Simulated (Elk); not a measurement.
## PbS (Galena) under changes of volume

One of the cells (26.607 Å³/atom); the others are scaled copies at fixed shape and fractional positions:

```
CELL_PARAMETERS angstrom
0.00000 2.98539 2.98539
2.98539 0.00000 2.98539
2.98539 2.98539 0.00000
ATOMIC_POSITIONS crystal
Pb 0.00000 0.00000 0.00000
S 0.50000 0.50000 0.50000
```

```yaml
Program: Elk 11.2.3 (patched build)
Functional: PBE
Potentials_or_basis: APW+lo converged
rgkmax: 10
k_mesh: 8 × 8 × 8
Occupations: fermi-dirac, width 0.05 eV
Spin: no spin polarisation
```

| volume (Å³/atom) | energy over the lowest point (meV/atom) | gap on the mesh (eV) |
| --- | --- | --- |
| 24.521 | 49.86 | 0.11 |
| 25.042 | 30.86 | 0.20 |
| 25.564 | 16.80 | 0.28 |
| 26.607 | 1.78 | 0.43 |
| 27.129 | 0.00 | 0.50 |
| 27.651 | ? | ? |

Task: What does the run at 27.651 Å³/atom give?

Result: Energy over the lowest point 1.52 meV/atom; gap on the mesh 0.56 eV.

Worked out: A Birch-Murnaghan fit of order 3 (a polynomial in V^(-2/3)) to the other rows has its minimum at 27.14 Å³/atom, just outside them, with B0 = V·E''(V) = 53 GPa and B' = 4.1. It gives 1.57 meV/atom at 27.651 Å³/atom, against the run's 1.52. A straight line through the other rows of the gap, of slope 3.84 eV per unit of ln V (its deformation potential), extrapolates to 0.58 eV, against the run's 0.56.

Energies are extrapolated to zero smearing.

Caveats: spin-orbit coupling is left out, which as a rule narrows the gap of such compounds by several tenths of an eV; some core charge leaks from the spheres.

A mesh can miss the band edges.

Timing: 6 timed runs behind this (PBE equation of state; inputs of 2 atoms) took 23 to 27 s of wall time each (median 26 s), on 4 threads of Arm Neoverse V1. Launch command: `OMP_NUM_THREADS=4 elk`. The hosts were shared with other jobs.
